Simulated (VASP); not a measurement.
## DyTe under changes of volume

One of the cells (28.826 Å³/atom); the others are scaled copies at fixed shape and fractional positions:

```
CELL_PARAMETERS angstrom
0.00000 3.06617 3.06617
3.06617 0.00000 3.06617
3.06617 3.06617 0.00000
ATOMIC_POSITIONS crystal
Dy 0.00000 0.00000 0.00000
Te 0.50000 0.50000 0.50000
```

| Property | Result |
| --- | --- |
| Program | VASP 6.6.1 |
| Functional | PBE |
| Potentials or basis | VASP PAW PBE potentials, release 64 (Dy, Te) |
| Cutoff | 520 eV |
| k mesh | 8 × 8 × 8 |
| Occupations | fermi-dirac, width 0.05 eV |
| Spin | collinear spin, ferromagnetic start |
| Starting moments | [5.0, 0.0] μB |

| volume (Å³/atom) | energy over the lowest point (meV/atom) | pressure (GPa) | moment (μB per cell) |
| --- | --- | --- | --- |
| 26.565 | 104.27 | 10.5 | 4.43 |
| 27.131 | 70.05 | 8.8 | 4.43 |
| 27.696 | ? | ? | ? |
| 28.826 | 0.00 | 4.5 | 4.41 |
| 29.392 | 268.56 | 1.9 | 4.38 |
| 29.957 | 264.12 | 0.9 | 4.38 |

Problem. What does the run at 27.696 Å³/atom give?

Solution. Energy over the lowest point 41.60 meV/atom; pressure 7.2 GPa; moment 4.42 μB per cell.

The energies don't lie on one smooth curve, so no fit is given. The run at 29.392 Å³/atom lies farthest off, from a change of basis, grid or state.

Energies are extrapolated to zero smearing.

Caveats: the magnetic or orbital state may not be the lowest; without U or exact exchange the f levels are misplaced, which can close gaps and shift moments and volumes.

Run times: 6 timed runs behind this (PBE equation of state; inputs of 2 atoms) took 62 s to 2.6 min of wall time each (median 72 s), on one MPI rank of Intel Xeon Platinum 8559C (Emerald Rapids). Launch command: `mpirun -np 1 vasp_std > vasp.out`. The hosts were shared with other jobs.
